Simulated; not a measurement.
TaF3: single point with PBEsol

The system is TaF3.

```
Ta F
1.0
     3.90120    0.00000    0.00000
     0.00000    3.90120    0.00000
     0.00000    0.00000    3.90120
Ta F
1 3
Direct
  0.00000 0.00000 0.00000
  0.00000 0.00000 0.50000
  0.00000 0.50000 0.00000
  0.50000 0.00000 0.00000
```

```yaml
Program: an electronic-structure code
Task: single point
Functional: PBEsol
Potentials_or_basis: built-in PAW
Cutoff: "420 eV (not typed: the program's choice for these potentials)"
k_mesh: 7 × 7 × 7
Occupations: fermi-dirac, width 0.05 eV
Spin: no spin polarisation
```

```
Pressure               : 20.6 GPa
Band gap on the k mesh : none (metal or under the smearing width)
```

Levels at points of the mesh, in eV from the Fermi level:
| k point | band 13 | band 14 | band 15 | band 16 | band 17 | band 18 | band 19 | band 20 | band 21 |
| --- | --- | --- | --- | --- | --- | --- | --- | --- | --- |
| (0.00, 0.00, 0.00) | -9.21 | -9.16 | -9.16 | -9.16 | -1.26 | -1.26 | -1.26 | -0.48 | 2.62 |

Wall time 0.96 s on 2 threads of AMD EPYC 7R13 Processor (Zen 3) (shared host), peak memory 0.37 GiB.

Caveat: so large a pressure means that the cell lies far from this level's equilibrium, or that cutoff or potentials fall short; the pressure holds a Pulay correction of +0.6 GPa for the finite cutoff; the PAW data sets come from PBE, with cores solved anew for the run's functional, which leaves a small shift of forces and pressure. Spin-orbit coupling is left out, which matters for the levels of Ta.
